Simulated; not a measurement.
Runs of the program on BaAs2Pd2. The structure is tetragonal, space group P4/mmm (No. 123). The conventional cell has a = 4.376 Å, b = 4.376 Å, c = 5.785 Å, α = 90.00°, β = 90.00°, γ = 90.00°. Around Ba (site symmetry 4/mmm) lie 8 As at 3.48 Å and 8 Pd at 3.63 Å. Pd (site symmetry mmm) has 4 As at 2.55 Å as nearest neighbours. Around As (site symmetry 4mm) lie 4 Pd at 2.55 Å and 1 As at 2.60 Å. The cell is a database's computed one.

| task | level | spin | cell | k mesh | cutoff (eV) | points for each segment of the path | gap on the mesh (eV) | pressure (GPa) | relaxed volume (Å³/atom) |
| --- | --- | --- | --- | --- | --- | --- | --- | --- | --- |
| relaxation of cell and atoms | revPBE+D4 | off | relaxed | 6 × 6 × 5 | 420 | - | - | 0.0 | (a) |
| band structure | r2SCAN | SOC, no magnetisation | as given | 5 × 5 × 4 | 500 | 14 | none | 1.0 | - |
| relaxation of cell and atoms | RPBE+D3(BJ) | off | relaxed | 6 × 6 × 5 | 420 | - | none | 0.0 | 16.98 |
| relaxation of cell and atoms | PBEsol+D3(BJ) | off | relaxed | 6 × 6 × 5 | 420 | - | none | 0.0 | 20.05 |
| relaxation of cell and atoms | PBEsol+D4 | off | relaxed | 6 × 6 × 5 | 420 | - | - | 0.0 | (b) |

Alike in all rows: potentials or basis built-in PAW; smearing fermi-dirac 0.05 eV.

Fill in the values left out.

(a) 21.46; (b) 20.61.

Caveats: the PAW data sets come from PBE, with cores solved anew for the run's functional, which leaves a small shift of forces and pressure; the plane-wave basis is chosen anew once the cell has moved, so the energies of steps on either side of that aren't comparable (some runs); pairwise dispersion overbinds metals, which lowers pressure and volume (some runs); the volume moved by over 15 % (some runs).

A k mesh can miss the band edges, and rows without SOC leave out spin-orbit coupling on As, Ba, Pd.

A gap of «none» marks a metal or a gap under the smearing width.

Runs at the PBE level aren't shown here.

Wall time of the runs with 5 atoms in the input: revPBE+D4 cell relaxation, 20 s; PBEsol+D4 cell relaxation, 25 s; PBEsol+D3(BJ) cell relaxation, 30 s; RPBE+D3(BJ) cell relaxation, 40 s; r2SCAN band structure with spin-orbit coupling, 2.8 min. They ran on 2 threads of Intel Xeon 6975P-C (Granite Rapids) or Intel Xeon Platinum 8259CL (Skylake/Cascade Lake). Launch command: `dft run input.yaml --threads 2 --pin off --max-ram 5632MiB --backend cpu --events-out ev --progress --plain --runs-dir out`. This isn't a like-for-like benchmark. The hosts were shared, and the program was a development build.
